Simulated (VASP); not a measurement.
# HfSi (Pnma) in VASP: relaxation of cell and atoms with PBE

Aim: the relaxation of cell and atoms of HfSi with PBE.

Everything below comes from runs of VASP 6.6.1. Logs are shortened: lines on timing, memory, paths and dates and some standing lists are left out, and cuts for length are marked.

### 1 The crystal as given

It takes space group Pnma (No. 62, orthorhombic). Conventional cell: a = 6.889 Å, b = 3.772 Å, c = 5.223 Å, α = 90.00°, β = 90.00°, γ = 90.00°. Hf (site symmetry m) has 7 Si at 2.71 to 2.82 Å as nearest neighbours. Si (site symmetry m) has 2 Si at 2.39 Å and 4 Hf at 2.71 to 2.73 Å as nearest neighbours.

### 2 Relaxation of cell and atoms, PBE

The input, INCAR:

```
SYSTEM = HfSi
PREC = Accurate
ENCUT = 600
EDIFF = 1E-7
ISMEAR = 1
SIGMA = 0.1
LREAL = .False.
LASPH = .True.
NELM = 100
ALGO = Normal
ISIF = 3
LWAVE = .False.
LCHARG = .False.
GGA = PE
IBRION = 2
NSW = 60
EDIFFG = -0.01
```

The input, KPOINTS:

```
regular mesh
0
Gamma
  7 12 9
  0 0 0
```

The input, POSCAR:

```
HfSi
1.0
    6.8890000000      0.0000000000      0.0000000000
    0.0000000000      3.7720000000      0.0000000000
    0.0000000000      0.0000000000      5.2230000000
Hf Si
4 4
Direct
    0.1780000000      0.2500000000      0.1240000000
    0.3220000000      0.7500000000      0.6240000000
    0.6780000000      0.2500000000      0.3760000000
    0.8220000000      0.7500000000      0.8760000000
    0.0400000000      0.2500000000      0.6300000000
    0.4600000000      0.7500000000      0.1300000000
    0.5400000000      0.2500000000      0.8700000000
    0.9600000000      0.7500000000      0.3700000000
```

Potentials or basis: VASP PAW PBE potentials, release 64 (Hf_pv, Si).

On the command line:

```sh
cat potpaw_PBE.64/Hf_pv/POTCAR potpaw_PBE.64/Si/POTCAR > POTCAR
mpirun -np 1 vasp_std > vasp.out
```

OUTCAR:

```text
SYSTEM = HfSi
   PREC = Accurate
   ENCUT = 600
   EDIFF = 1E-7
   ISMEAR = 1
   LREAL = .False.
   LASPH = .True.
   NELM = 100
   ISIF = 3
   GGA = PE
   IBRION = 2
   NSW = 60
   EDIFFG = -0.01

 ion  position               nearest neighbor table
   1  0.178  0.250  0.124-   6 2.71   6 2.71   8 2.73   8 2.73   5 2.75   5 2.81   7 2.82   4 3.35
                             4 3.35   2 3.37   2 3.37   2 3.37   2 3.37   3 3.69   3 3.69
   2  0.322  0.750  0.624-   5 2.71   5 2.71   7 2.73   7 2.73   6 2.75   6 2.81   8 2.82   3 3.35
                             3 3.35   1 3.37   1 3.37   1 3.37   1 3.37   4 3.69   4 3.69
   3  0.678  0.250  0.376-   8 2.71   8 2.71   6 2.73   6 2.73   7 2.75   7 2.81   5 2.82   2 3.35
                             2 3.35   4 3.37   4 3.37   4 3.37   4 3.37   1 3.69   1 3.69
   4  0.822  0.750  0.876-   7 2.71   7 2.71   5 2.73   5 2.73   8 2.75   8 2.81   6 2.82   1 3.35
                             1 3.35   3 3.37   3 3.37   3 3.37   3 3.37   2 3.69   2 3.69
   5  0.040  0.250  0.630-   8 2.39   8 2.39   2 2.71   2 2.71   4 2.73   4 2.73   1 2.75   1 2.81
                             3 2.82
   6  0.460  0.750  0.130-   7 2.39   7 2.39   1 2.71   1 2.71   3 2.73   3 2.73   2 2.75   2 2.81
                             4 2.82
   7  0.540  0.250  0.870-   6 2.39   6 2.39   4 2.71   4 2.71   2 2.73   2 2.73   3 2.75   3 2.81
                             1 2.82
   8  0.960  0.750  0.370-   5 2.39   5 2.39   3 2.71   3 2.71   1 2.73   1 2.73   4 2.75   4 2.81
                             2 2.82

  LATTYP: Found a simple orthorhombic cell.
 ALAT       =     3.7720000000
 B/A-ratio  =     1.3846765642
 C/A-ratio  =     1.8263520679

  Lattice vectors:

 A1 = (   0.0000000000,   3.7720000000,   0.0000000000)
 A2 = (   0.0000000000,   0.0000000000,   5.2230000000)
 A3 = (   6.8890000000,   0.0000000000,   0.0000000000)

Analysis of symmetry for initial positions (statically):
=====================================================================
 Subroutine PRICEL returns:
 Original cell was already a primitive cell.

 Routine SETGRP: Setting up the symmetry group for a
 simple orthorhombic supercell.

 Subroutine GETGRP returns: Found  8 space group operations
 (whereof  2 operations were pure point group operations)
 out of a pool of  8 trial point group operations.

The static configuration has the point symmetry S_2 .
 The point group associated with its full space group is D_2h.

Analysis of symmetry for dynamics (positions and initial velocities):
=====================================================================
 Subroutine PRICEL returns:
 Original cell was already a primitive cell.

 Routine SETGRP: Setting up the symmetry group for a
 simple orthorhombic supercell.

 Subroutine GETGRP returns: Found  8 space group operations
 (whereof  2 operations were pure point group operations)
 out of a pool of  8 trial point group operations.

The dynamic configuration has the point symmetry S_2 .
 The point group associated with its full space group is D_2h.

 Subroutine INISYM returns: Found  8 space group operations
 (whereof  2 operations are pure point group operations),
 and found     1 'primitive' translations

----------------------------------------------------------------------------------------

                                     Primitive cell

  volume of cell :     135.7213

  direct lattice vectors                    reciprocal lattice vectors
     6.889000000  0.000000000  0.000000000     0.145158949  0.000000000  0.000000000
     0.000000000  3.772000000  0.000000000     0.000000000  0.265111347  0.000000000
     0.000000000  0.000000000  5.223000000     0.000000000  0.000000000  0.191460846

  length of vectors
     6.889000000  3.772000000  5.223000000     0.145158949  0.265111347  0.191460846

  position of ions in fractional coordinates (direct lattice)
     0.178000000  0.250000000  0.124000000
     0.322000000  0.750000000  0.624000000
     0.678000000  0.250000000  0.376000000
     0.822000000  0.750000000  0.876000000
     0.040000000  0.250000000  0.630000000
     0.460000000  0.750000000  0.130000000
     0.540000000  0.250000000  0.870000000
     0.960000000  0.750000000  0.370000000

  ion indices of the primitive-cell ions
   primitive index   ion index
                 1           1
                 2           2
                 3           3
                 4           4
                 5           5
                 6           6
                 7           7
                 8           8

----------------------------------------------------------------------------------------

 KPOINTS: regular mesh

Automatic generation of k-mesh.
 Grid dimensions read from file:
 generate k-points for:    7   12    9

 Generating k-lattice:

  Cartesian coordinates                     Fractional coordinates (reciprocal lattice)
     0.020736993  0.000000000  0.000000000     0.142857143  0.000000000  0.000000000
     0.000000000  0.022092612  0.000000000     0.000000000  0.083333333  0.000000000
     0.000000000  0.000000000  0.021273427     0.000000000  0.000000000  0.111111111

  Length of vectors
     0.020736993  0.022092612  0.021273427

  Shift w.r.t. Gamma in fractional coordinates (k-lattice)
     0.000000000  0.000000000  0.000000000

 Subroutine IBZKPT returns following result:
 ===========================================

 Found    140 irreducible k-points:

 Following reciprocal coordinates:
            Coordinates               Weight
  0.000000  0.000000  0.000000      1.000000
  0.142857  0.000000  0.000000      2.000000
  0.285714  0.000000  0.000000      2.000000
  0.428571  0.000000  0.000000      2.000000
  0.000000  0.083333  0.000000      2.000000
  0.142857  0.083333  0.000000      4.000000
[... 16 lines left out ...]
  0.285714  0.416667  0.000000      4.000000
  0.428571  0.416667  0.000000      4.000000
 [... further k-points ...]
   k-points           NKPTS =    140   k-points in BZ     NKDIM =    140   number of bands    NBANDS=     33
   number of dos      NEDOS =    301   number of ions     NIONS =      8
   total plane-waves  NPLWV =  70560
   dimension x,y,z NGX =    56 NGY =   30 NGZ =   42
   dimension x,y,z NGXF=   112 NGYF=   60 NGZF=   84
   ions per type =               4   4
   NGX,Y,Z   is equivalent  to a cutoff of  13.51, 13.22, 13.37 a.u.
   NGXF,Y,Z  is equivalent  to a cutoff of  27.03, 26.44, 26.74 a.u.
 SYSTEM =  HfSi
   PREC   = accura    normal or accurate (medium, high low for compatibility)
   ISTART =      0    job   : 0-new  1-cont  2-samecut
   ICHARG =      2    charge: 1-file 2-atom 10-const
   ISPIN  =      1    spin polarized calculation?
   LNONCOLLINEAR =      F non collinear calculations
   LSORBIT =      F    spin-orbit coupling
   LASPH  =      T    aspherical Exc in radial PAW
   ENCUT  =  600.0 eV  44.10 Ry    6.64 a.u.  13.76  7.53 10.43*2*pi/ulx,y,z
   NELM   =    100;   NELMIN=  2; NELMDL= -5     # of ELM steps
   EDIFF  = 0.1E-06   stopping-criterion for ELM
   LREAL  =      F    real-space projection
   EDIFFG = -.1E-01   stopping-criterion for IOM
   NSW    =     60    number of steps for IOM
   IBRION =      2    ionic relax: 0-MD 1-quasi-New 2-CG
   NFREE  =      1    steps in history (QN), initial steepest desc. (CG)
   ISIF   =      3    stress and relaxation
   ISYM   =      2    0-nonsym 1-usesym 2-fastsym
   POTIM  = 0.5000    time-step for ionic-motion
   TEBEG  =    0.0;   TEEND  =   0.0 temperature during run
   PSTRESS=    0.0 pullay stress
   NELECT =      56.0000    total number of electrons
   NUPDOWN=      -1.0000    fix difference up-down
   EMIN   =  10.00;   EMAX   =-10.00  energy-range for DOS
   EFERMI =   0.00;   METHOD = LEGACY
   ISMEAR =     1;   SIGMA  =   0.10  broadening in eV -4-tet -1-fermi 0-gaus
   EFERMI_NEDOS =   21; number of points for ismear=-14 and -15
   IALGO  =     38    algorithm
   IMIX   =      4    mixing-type and parameters
     AMIX     =   0.40;   BMIX     =  1.00
     AMIX_MAG =   1.60;   BMIX_MAG =  1.00
  volume/ion in A,a.u.               =      16.97       114.49
  Fermi-wavevector in a.u.,A,eV,Ry     =   1.218769  2.303140 20.210078  1.485399
  Thomas-Fermi vector in A             =   2.354044
   LORBIT       =      0    0 simple, 1 ext, 2 COOP (PROOUT), +10 PAW based schemes
   GGA     = PE    functional components
   LHFCALC =     F    Hartree Fock is set to
   AEXX    =    0.0000 exact exchange contribution
   IVDW    =     0    specifies the selected vdW correction
   LEPSILON=     F    determine dielectric tensor
   LRPA    =     F    only Hartree local field effects (RPA)
 conjugate gradient relaxation of ions
 non-spin polarized calculation
 Methfessel and Paxton  Order N= 1 SIGMA  =   0.10
  energy-cutoff  :      600.00
  volume of cell :      135.72
 maximum number of plane-waves:      4561
 NGX is ok and might be reduce to    56
   NGX = 27   NGY = 15   NGZ = 21

--------------------------------------- Ionic step        1  -------------------------------------------

 number of electron      56.0000003 magnetization

 Free energy of the ion-electron system (eV)
  ---------------------------------------------------
  ext. energy  EPLUGINS =         0.00000000
  ---------------------------------------------------
  free energy    TOTEN  =       -67.81574749 eV

  energy without entropy =      -67.81699153  energy(sigma->0) =      -67.81616217

------------------------ aborting loop because EDIFF is reached ----------------------------------------

  FORCE on cell =-STRESS in cart. coord.  units (eV):
  Direction    XX          YY          ZZ          XY          YZ          ZX
  --------------------------------------------------------------------------------------
  -------------------------------------------------------------------------------------
  Total        1.1554386      2.0231562      1.3894831      0.0000000     -0.0000000      0.0000000
  in kB       13.6398490     23.8831778     16.4027237      0.0000000     -0.0000000      0.0000000
  external PRESSURE =      17.9752502 kB  Pullay stress =       0.0000000 kB
[... 107 lines left out ...]
  FREE ENERGIE OF THE ION-ELECTRON SYSTEM (eV)
  ---------------------------------------------------
  free  energy   TOTEN  =       -67.9019702190 eV

  energy  without entropy=      -67.9025219331  energy(sigma->0) =      -67.90215412

[... ionic steps 4 to 7 ...]

--------------------------------------- Ionic step        8  -------------------------------------------

 number of electron      56.0000002 magnetization

------------------------ aborting loop because EDIFF is reached ----------------------------------------

  FORCE on cell =-STRESS in cart. coord.  units (eV):
  Direction    XX          YY          ZZ          XY          YZ          ZX
  --------------------------------------------------------------------------------------
  -------------------------------------------------------------------------------------
  Total       -0.0489111      0.0599052     -0.0767232      0.0000000      0.0000000      0.0000000
  in kB       -0.5710708      0.6994338     -0.8957957      0.0000000      0.0000000      0.0000000
  external PRESSURE =      -0.2558109 kB  Pullay stress =       0.0000000 kB
[... 69 lines left out ...]
  energy  without entropy=      -67.9287809927  energy(sigma->0) =      -67.92847179

--------------------------------------- Ionic step       10  -------------------------------------------

 number of electron      56.0000002 magnetization

 Free energy of the ion-electron system (eV)
  ---------------------------------------------------
  ext. energy  EPLUGINS =         0.00000000
  ---------------------------------------------------
  free energy    TOTEN  =       -67.92836775 eV

  energy without entropy =      -67.92883255  energy(sigma->0) =      -67.92852268

 E-fermi :   7.4734     XC(G=0): -11.5233

 val. band max:        7.4629563405   @ k =   0.4286   0.1667   0.3333
 cond. band min:       7.4765113211   @ k =   0.4286   0.0000   0.0000
 fundamental gap:      0.0135549807
 Fermi energy:         7.4734095932

 k-point     1 :       0.0000    0.0000    0.0000
  band No.  band energies     occupation
      1     -23.2739      2.00000
      2     -23.2721      2.00000
      3     -23.2324      2.00000
      4     -23.1678      2.00000
      5     -23.1605      2.00000
      6     -23.1427      2.00000
[... 853 lines left out ...]
     32      10.3227      0.00000
     33      10.5823      0.00000

 [... further k-points ...]

------------------------ aborting loop because EDIFF is reached ----------------------------------------

  FORCE on cell =-STRESS in cart. coord.  units (eV):
  Direction    XX          YY          ZZ          XY          YZ          ZX
  --------------------------------------------------------------------------------------
  -------------------------------------------------------------------------------------
  Total        0.0213934      0.0508162      0.0491757      0.0000000      0.0000000      0.0000000
  in kB        0.2498873      0.5935623      0.5743997      0.0000000      0.0000000      0.0000000
  external PRESSURE =       0.4726165 kB  Pullay stress =       0.0000000 kB
[... 23 lines left out ...]
  FREE ENERGIE OF THE ION-ELECTRON SYSTEM (eV)
  ---------------------------------------------------
  free  energy   TOTEN  =       -67.9283677486 eV

  energy  without entropy=      -67.9288325519  energy(sigma->0) =      -67.92852268

 reached required accuracy - stopping structural energy minimisation
```

Wall time 37 min (1 thread of Intel Xeon 6975P-C (Granite Rapids), shared host); peak memory 0.71 GiB.

What came out:

```yaml
Free_energy: -67.9284 eV
Relaxed_volume: 17.15 Å³/atom
Relaxed_cell: a = 6.898 Å, b = 3.790 Å, c = 5.247 Å, α = 90.00°, β = 90.00°, γ = 90.00°
Space_group_after_relaxing_to_0.05_Å: Pnma (No. 62)
Energy_gained_by_relaxing: 14.1 meV/atom
Ionic_steps: 10
Pressure_after_relaxing: 0.0 GPa
Largest_force_after_relaxing: 0.003 eV/Å
Band_gap_on_the_k_mesh: none (metal or under the smearing width)
```

Forces on the atoms (eV/Å):
```
Hf   0.002  0.000  0.002
Hf  -0.002  0.000  0.002
Hf   0.002  0.000 -0.002
Hf  -0.002  0.000 -0.002
Si  -0.003  0.000  0.002
Si   0.003  0.000  0.002
Si  -0.003  0.000 -0.002
Si   0.003  0.000 -0.002
```

Step by step:
```csv
step,energy change (eV),largest force (eV/Å),pressure (GPa),volume (Å³)
1,0.0000,0.8487,1.80,135.72
2,-0.0842,0.1930,-2.48,139.49
3,-0.0862,0.2718,-1.95,138.97
4,-0.1036,0.1506,1.24,136.12
5,-0.1091,0.1188,0.16,137.05
6,-0.1118,0.0481,0.04,137.14
7,-0.1119,0.0302,0.02,137.17
8,-0.1125,0.0121,-0.03,137.22
9,-0.1126,0.0122,-0.04,137.24
10,-0.1126,0.0033,0.05,137.17
```

Final structure:
```
CELL_PARAMETERS angstrom
6.89782 0.00000 0.00000
0.00000 3.79004 0.00000
0.00000 0.00000 5.24676
ATOMIC_POSITIONS crystal
Hf 0.17548 0.25000 0.12606
Hf 0.32452 0.75000 0.62606
Hf 0.67548 0.25000 0.37394
Hf 0.82452 0.75000 0.87394
Si 0.04330 0.25000 0.64007
Si 0.45670 0.75000 0.14007
Si 0.54330 0.25000 0.85993
Si 0.95670 0.75000 0.35993
```

Levels at points of the mesh, in eV from the Fermi level:
```tsv
k point	band 24	band 25	band 26	band 27	band 28	band 29	band 30	band 31	band 32	band 33
(0.00, 0.00, 0.00)	-2.20	-0.80	-0.54	-0.29	-0.24	0.34	0.63	0.88	1.24	1.26
(0.00, 0.50, 0.00)	-2.62	-2.08	-2.08	-1.71	-1.71	2.01	2.01	2.41	2.41	3.08
```

Spin-orbit coupling is left out, which matters for the levels of Hf. Zero-point motion and thermal expansion aren't in these numbers.
